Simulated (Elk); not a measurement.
## MgSe: equation of state with LDA

MgSe:

```xyz
2
Lattice="0.0000 2.7255 2.7255 2.7255 0.0000 2.7255 2.7255 2.7255 0.0000" Properties=species:S:1:pos:R:3 pbc="T T T"
Se    2.7255    2.7255    2.7255
Mg    0.0000    0.0000    0.0000
```

```yaml
Program: Elk 11.2.3 (patched build)
Task: equation of state
Functional: LDA
Potentials_or_basis: APW+lo converged
rgkmax: 10
k_mesh: 8 × 8 × 8
Occupations: fermi-dirac, width 0.05 eV
Spin: no spin polarisation
```

- Equilibrium volume: 19.60 Å³/atom
- Bulk modulus: 69 GPa
- Pressure derivative of the bulk modulus: 4.2

Energy against volume, from the lowest point:
| volume (Å³/atom) | energy (meV/atom) |
| --- | --- |
| 19.031 | 3.43 |
| 19.436 | 0.00 |
| 19.841 | 0.33 |
| 20.246 | 4.06 |
| 20.651 | 10.83 |
| 21.056 | 20.35 |
| 21.461 | 32.33 |

All runs of the series together: 4 min on 2 threads of Arm Neoverse V2, on a shared host.

LDA usually gives volumes a few per cent too small. Zero-point motion and thermal expansion aren't in these numbers.
